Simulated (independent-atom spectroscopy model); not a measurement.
Calculated thin-foil intensities (RBEB ionisation, xraylib yields and rates) for an ideal detector. Only a fixed set of main lines is modelled (Kα, Kβ; from Sc Lℓ, Lη, Lα, Lβ1-4,6,15, Lγ1-3; from Gd Mα and Mβ, which are rough), and Siegbahn partners within 80 eV are merged at their weighted mean. Lines under 0.5 % are left out. Conditions: 200 keV beam, spectrum up to 40 keV.

**Question.** Every element of the compound shows at least one peak. Which elements are present, and in what ratio?

| energy (keV) | relative intensity |
| --- | --- |
| 1.204 | 4.5 |
| 1.245 | 1.7 |
| 1.379 | 100.0 |
| 1.419 | 42.8 |
| 1.490 | 5.9 |
| 3.188 | 2.0 |
| 3.437 | 0.66 |
| 3.604 | 52.6 |
| 3.795 | 1.7 |
| 3.844 | 23.0 |
| 3.915 | 8.8 |
| 4.101 | 6.6 |
| 4.142 | 0.57 |
| 4.285 | 45.6 |
| 4.349 | 3.0 |
| 4.600 | 1.8 |
| 4.620 | 20.4 |
| 4.690 | 8.1 |
| 4.935 | 6.9 |
| 5.281 | 3.2 |
| 5.549 | 1.8 |
| 11.208 | 75.6 |
| 12.494 | 11.3 |
| 12.652 | 0.62 |
| 26.111 | 4.6 |
| 26.359 | 8.6 |
| 29.710 | 2.4 |
| 30.625 | 3.5 |
| 30.973 | 6.5 |
| 34.964 | 1.9 |

In this model the signal per atom, relative to the largest, is 0.951 for the peak at 1.379, 1.00 for the peak at 3.604, 0.868 for the peak at 4.285.

**Answer.** CsSbSe₂. Assignments: 1.204 Se Lℓ, 1.245 Se Lη, 1.379 Se Lα1,2, 1.419 Se Lβ1, 1.490 Se Lβ3,4, 3.188 Sb Lℓ, 3.437 Sb Lη, 3.604 Sb Lα1,2, 3.795 Cs Lℓ, 3.844 Sb Lβ1, 3.915 Sb Lβ3,4, 4.101 Sb Lβ2,15, 4.142 Cs Lη, 4.285 Cs Lα1,2, 4.349 Sb Lγ1, 4.600 Sb Lγ2,3, 4.620 Cs Lβ1, 4.690 Cs Lβ3,4, 4.935 Cs Lβ2,15, 5.281 Cs Lγ1, 5.549 Cs Lγ2,3, 11.208 Se Kα1,2, 12.494 Se Kβ1,3, 12.652 Se Kβ2, 26.111 Sb Kα2, 26.359 Sb Kα1, 29.710 Sb Kβ1,3, 30.625 Cs Kα2, 30.973 Cs Kα1, 34.964 Cs Kβ1,3. Intensity over signal per atom gives Se 100.0/0.951 ≈ 110, Sb 52.6/1.00 ≈ 53, Cs 45.6/0.868 ≈ 53, in the ratio 2 : 1 : 1.
